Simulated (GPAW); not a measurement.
# Sn (Fd-3m) in GPAW: a series of runs, part 2 of 2

GPAW 26.7.0. The steps go on from the part before.

**6. Equation of state, PBEsol+D3**

Input file run.py:

```python
from ase.calculators.mixing import SumCalculator
from ase.eos import EquationOfState
from ase.io import Trajectory, read
from ase.units import GPa
from dftd3.ase import DFTD3
from gpaw import GPAW, PW, setup_paths

setup_paths.insert(0, '.')

atoms = read('Sn.cif')

traj = Trajectory('eos.traj', 'w')
volumes, energies = [], []
for x in [0.94, 0.96, 0.98, 1.0, 1.02, 1.04, 1.06]:
    a = atoms.copy()
    a.set_cell(atoms.cell * x**(1 / 3), scale_atoms=True)
    calc = GPAW(mode=PW(600),
                xc='PBEsol',
                kpts={'size': (6, 6, 6), 'gamma': True},
                occupations={'name': 'fermi-dirac', 'width': 0.05},
                nbands=24,
                convergence={'density': 1e-05, 'energy': 1e-05},
                maxiter=150,
                txt=f'eos-{x:.2f}.txt')
    a.calc = SumCalculator([calc, DFTD3(method='pbesol', damping='d3zero')])
    energies.append(a.get_potential_energy())
    volumes.append(a.get_volume())
    p = -a.get_stress()[:3].mean() / GPa
    calc.write(f'eos-{x:.2f}.gpw')
    traj.write(a)
    print(f'{x:.2f} {volumes[-1]:10.4f} A^3 {energies[-1]:14.6f} eV {p:9.3f} GPa', flush=True)

v0, e0, B = EquationOfState(volumes, energies, eos='birchmurnaghan').fit()
print(f'V0 = {v0:.4f} A^3, E0 = {e0:.6f} eV, B0 = {B / GPa:.2f} GPa')
```

Input file Sn.cif:

```cif
data_Sn
_cell_length_a 4.57263724
_cell_length_b 4.57263724
_cell_length_c 4.57263724
_cell_angle_alpha 60.00000000
_cell_angle_beta 60.00000000
_cell_angle_gamma 60.00000000
_space_group_name_H-M_alt 'P1'
_space_group_name_Hall 'P 1'
_space_group_IT_number 1
loop_
_space_group_symop_operation_xyz
'x,y,z'
loop_
_atom_site_label
_atom_site_type_symbol
_atom_site_symmetry_multiplicity
_atom_site_Wyckoff_symbol
_atom_site_fract_x
_atom_site_fract_y
_atom_site_fract_z
_atom_site_occupancy
Sn1 Sn 1 a 0.7500000000 0.7500000000 0.7500000000 1
Sn2 Sn 1 a 0.5000000000 0.5000000000 0.5000000000 1
```

Potentials or basis: PAW data sets generated in the run's folder for this functional, pw.

Started as:

```console
gpaw-setup -f PBEsol Sn
OMP_NUM_THREADS=1 python run.py
```

Log:

```text
__  _  _
 | _ |_)|_||  |
 |__||  | ||/\| - 26.7.0

Input parameters:
  mode=PW(ecut=600.0),
  convergence={'density': 1e-05, 'energy': 1e-05},
  kpts=MonkhorstPack(size=(6, 6, 6), gamma=True),
  maxiter=150,
  nbands=24,
  occupations=Occupations(name='fermi-dirac', width=0.05),
  xc=XC(name='PBEsol')

Diagonalizing LCAO Hamiltonian
Converting LCAO to pw mode

             Sn
       Sn

Atoms  # Å, Bohr magnetons
|   | symbol |        x |        y |        z |    initial magnetic moments |
|---|--------|----------|----------|----------|-----------------------------|
| 0 |     Sn | 6.718938 | 3.879181 | 2.742995 | ( 0.0000,  0.0000,  0.0000) |
| 1 |     Sn | 4.479292 | 2.586120 | 1.828663 | ( 0.0000,  0.0000,  0.0000) |

Unit cell  # Å
| periodic |        x |        y |        z |  lengths |    angles |
|----------|----------|----------|----------|----------|-----------|
|      yes | 4.479292 | 0.000000 | 0.000000 | 4.479292 | 60.000000 |
|      yes | 2.239646 | 3.879181 | 0.000000 | 4.479292 | 60.000000 |
[... 146 lines left out ...]
|iter:   6| |   -8.775570 | -5.51 | -3.62 |
|iter:   7| |   -8.775571c| -6.76 | -4.32 |
|iter:   8| |   -8.775571c| -8.05c| -4.83 |
|iter:   9| |   -8.775571c| -8.31c| -5.21c|

Converged in 9 steps
Energy contributions relative to reference atoms: (reference = -335871.806691)

Energy contributions:
  Kinetic:          13.604836
  Coulomb:         -11.839117
  Zero:              0.009791
  External:          0.000000
  Xc:              -10.550006
  Entropy:          -0.002151
  Spinorbit:         0.000000
  ----------------------------
  Free energy:      -8.776646
  Extrapolated:     -8.775571

dipole moment: (6.469024, 3.734893, 2.640968)  # |e|*Ang

Fermi level: 5.596
Eigenvalues  # (at kpt = [0.000, 0.000, 0.000])
| band index |      eig [eV] | occ [0-2] |
|------------|---------------|-----------|
|          0 |       -16.218 |     2.000 |
|        ... |               |           |
|          4 |       -16.150 |     2.000 |
|          5 |       -15.771 |     2.000 |
|          6 |       -15.771 |     2.000 |
|          7 |       -15.771 |     2.000 |
|          8 |       -15.755 |     2.000 |
|          9 |       -15.755 |     2.000 |
[... 8 lines left out ...]
|         18 |        10.475 |     0.000 |
|         19 |        13.688 |     0.000 |
|        ... |               |           |
|         23 |        13.851 |     0.000 |

No gap
No difference between direct/indirect transitions

Stress tensor  # eV/Ang^3
|         x |         y |         z |
|-----------|-----------|-----------|
| -0.029843 |  0.000000 |  0.000000 |
|  0.000000 | -0.029843 |  0.000000 |
|  0.000000 |  0.000000 | -0.029843 |

# Writing to eos-0.94.gpw (mode='')
```

stdout:

```text
0.94    63.5496 A^3      -9.100888 eV     4.106 GPa
0.96    64.9018 A^3      -9.130255 eV     2.835 GPa
0.98    66.2539 A^3      -9.149414 eV     1.693 GPa
1.00    67.6060 A^3      -9.159491 eV     0.673 GPa
1.02    68.9581 A^3      -9.161392 eV    -0.238 GPa
1.04    70.3102 A^3      -9.155929 eV    -1.048 GPa
1.06    71.6624 A^3      -9.143942 eV    -1.766 GPa
V0 = 68.6110 A^3, E0 = -9.161624 eV, B0 = 45.25 GPa
```

eos-0.96.txt:

```text
SCF iterations
|iter     | |      energy | eigst |  dens |
|---------|-|-------------|-------|-------|
|iter:   1| |   -8.871043 | +0.05 |       |
|iter:   2| |   -8.869449 | -2.29 | -1.44 |
|iter:   3| |   -8.808936 | -2.56 | -1.46 |
|iter:   4| |   -8.809799 | -3.18 | -2.00 |
|iter:   5| |   -8.810577 | -4.18 | -2.66 |
[... 42 lines left out ...]
|         18 |        10.240 |     0.000 |
|         19 |        13.412 |     0.000 |
|        ... |               |           |
|         23 |        13.620 |     0.000 |

No gap
No difference between direct/indirect transitions

Stress tensor  # eV/Ang^3
|         x |         y |         z |
|-----------|-----------|-----------|
| -0.021850 |  0.000000 |  0.000000 |
|  0.000000 | -0.021850 |  0.000000 |
|  0.000000 |  0.000000 | -0.021850 |

# Writing to eos-0.96.gpw (mode='')
```

Results:

```
Equilibrium volume                      : 34.31 Å³/atom
Bulk modulus                            : 45 GPa
Pressure derivative of the bulk modulus : 4.8
```

Energy against volume, from the lowest point:
```tsv
volume (Å³/atom)	energy (meV/atom)
31.775	30.24
32.451	15.56
33.127	5.99
33.803	0.96
34.479	0.00
35.155	2.68
35.831	8.58
```

**7. The runs side by side**

| task | level | potentials or basis | band path | band points | data set | V0 of scaled cells (Å³/atom) | B0 (GPa) |
| --- | --- | --- | --- | --- | --- | --- | --- |
| equation of state | revPBE+D3 | the program's PAW data sets (release 1.2.1) made for this functional, pw | - | - | - | - | - |
| band structure | LDA | JTH PAW 2.0, LDA, pw | GXWKGLUWLK,UX | 60 | Sn jth | - | - |
| equation of state | PBEsol+D3(BJ) | PAW data sets generated in the run's folder for this functional, pw | - | - | - | 33.72 | 46 |
| equation of state | C09-vdW | GPAW PAW data sets (gpaw-data 1.2.1), pw | - | - | - | 35.40 | 40 |
| equation of state | PBEsol+D3 | PAW data sets generated in the run's folder for this functional, pw | - | - | - | 34.31 | 45 |

Alike in all rows: no spin polarisation; cell as given; k mesh 6 × 6 × 6; cutoff (eV) 600; smearing fermi-dirac 0.05 eV.

Caveats: the minimum lies near or beyond the end of the volumes run (some runs); the program truncates these outside data sets (some runs); spin-orbit coupling is left out, which moves the levels of the heavy elements (some runs); the PAW data sets were made with another functional, which shifts forces and pressure a little (some runs).

Total energies depend on the potentials used, so only differences within one code and one set of settings carry meaning.
